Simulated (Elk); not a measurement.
# CdSe (Cadmoselite) in Elk: the effect of functional

The system is CdSe (Cadmoselite).

```
Cd Se
1.0
     4.30000    0.00000    0.00000
    -2.15000    3.72391    0.00000
     0.00000    0.00000    7.02000
Cd Se
2 2
Direct
  0.66667 0.33333 0.50000
  0.33333 0.66667 0.00000
  0.66667 0.33333 0.88500
  0.33333 0.66667 0.38500
```

Alike in all runs:

| Property | Result |
| --- | --- |
| Program | Elk 11.2.3 (patched build) |
| Task | band structure |
| Potentials or basis | APW+lo |
| rgkmax | 8 |
| k mesh | 7 × 7 × 4 |
| Occupations | fermi-dirac, width 0.05 eV |
| Spin | no spin polarisation |

```csv
functional,gap on the mesh (eV)
PBEsol,0.57
LDA,?
TB-mBJ,2.14
```

Task: What does the run with functional LDA give?

Result: gap on the mesh 0.43 eV.

Caveats: some core charge leaks from the spheres; this is a model potential without an energy functional, so only levels have meaning (some runs).

Wall-clock times with 4 atoms in the input: PBEsol band structure, 87 s; LDA band structure, 90 s; TB-mBJ band structure, 7.4 min. They ran on 4 threads of Arm Neoverse V2. The times give a sense of scale, and aren't a controlled comparison. The hosts were shared with other jobs.
